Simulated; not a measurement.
HfBrN: what symmetry allows forces and stress to be

```xyz
6
Lattice="1.7936 1.0355 10.9234 -1.7936 1.0355 10.9234 0.0000 -2.0711 10.9234" Properties=species:S:1:pos:R:3 pbc="T T T"
Hf    0.0000    0.0000    6.9377
Hf    0.0000    0.0000   25.8919
Br    0.0000    0.0000   12.9414
Br    0.0000    0.0000   19.7762
N     0.0000    0.0000    4.6542
N     0.0000    0.0000   28.1096
```

Computed with DFT PBEsol, scalar-relativistic, plane waves, PAW.

Cutoff 420 eV; k points 9×9×9 on the computed 6-atom cell (Γ-centred); Gaussian smearing, width 0.02 eV; no spin polarisation.

This distorted cell has space group R3m, with 6 operations.

Without a calculation: in which directions can each atom feel a force?

A force must be left unchanged by every operation that keeps its atom in place, so it lies in the space that those operations leave fixed. Atoms that the group maps onto each other feel forces of one size.
```tsv
atom	site symmetry	operations at the site	equivalent to atom	allowed force (Cartesian)
Hf1	3m	6	1	along (0.00, 0.00, 1.00)
Hf2	3m	6	2	along (0.00, 0.00, 1.00)
Br3	3m	6	3	along (0.00, 0.00, 1.00)
Br4	3m	6	4	along (0.00, 0.00, 1.00)
N5	3m	6	5	along (0.00, 0.00, 1.00)
N6	3m	6	6	along (0.00, 0.00, 1.00)
```

That leaves 6 independent force components of 18, tied by 1 condition that the forces sum to zero, so 5 remain. A relaxation in this cell that keeps the symmetry moves the atoms in these directions alone.

And the stress tensor?

It must be invariant under the point group, which leaves 2 independent components: yz, xz, xy vanish; xx = yy.

Do the computed values obey this?

Yes. Forces (eV/Å):
```
Hf1  0.000  0.000 -3.479
Hf2  0.000  0.000  2.092
Br3  0.000  0.000  0.502
Br4  0.000  0.000  0.138
N5   0.000  0.000 -1.325
N6   0.000  0.000  2.073
```

Stress (GPa, compression positive, xx yy zz yz xz xy): -5.35 -5.35 -8.88 0.00 0.00 0.00. The program imposes the same operations on density, forces and stress, so this confirms the analysis and is no independent test of the calculation.

Spin–orbit coupling is left out, which can shift energies with elements as heavy as these. The cell holds layers, and where no dispersion correction was added their binding is poorly described.

Time and hardware: the PBEsol single point behind this (6 atoms in its input) needed 61 s (wall time) on one thread (processor not recorded). The program was a development build.
